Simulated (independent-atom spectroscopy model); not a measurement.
# AsHPbO₄: X-ray fluorescence

Material: AsHPbO₄, density 5.775 g/cm³ (from a DFT-relaxed cell). Simulated primary fluorescence of a thick homogeneous sample (Sherman equation, xraylib cascade cross sections); no secondary enhancement or detector response. Only a fixed set of main lines is modelled (Kα, Kβ; from Sc Lℓ, Lη, Lα, Lβ1-4,6,15, Lγ1-3; from Gd Mα and Mβ, which are rough), and Siegbahn partners within 80 eV are merged at their weighted mean. Lines under 1 keV or 0.3 % are left out.

Conditions: 8.048 keV photons, incidence 90°, take-off 30° from the surface.

| energy (keV) | assignment | relative intensity | depth (μm) |
| --- | --- | --- | --- |
| 1.282 | As Lα1,2 | 3.1 | 0.32 |
| 1.317 | As Lβ1 | 1.5 | 0.34 |
| 1.384 | As Lβ3,4 | 0.33 | 0.26 |
| 2.347 | Pb Mα1,2 | 100.0 | 0.77 |
| 2.444 | Pb Mβ | 62.6 | 0.85 |

The depth is the 1/e sampling depth of each line in this geometry.

No peak is listed for H, O: its lines are not excited, lie outside the range or fall under the cut.
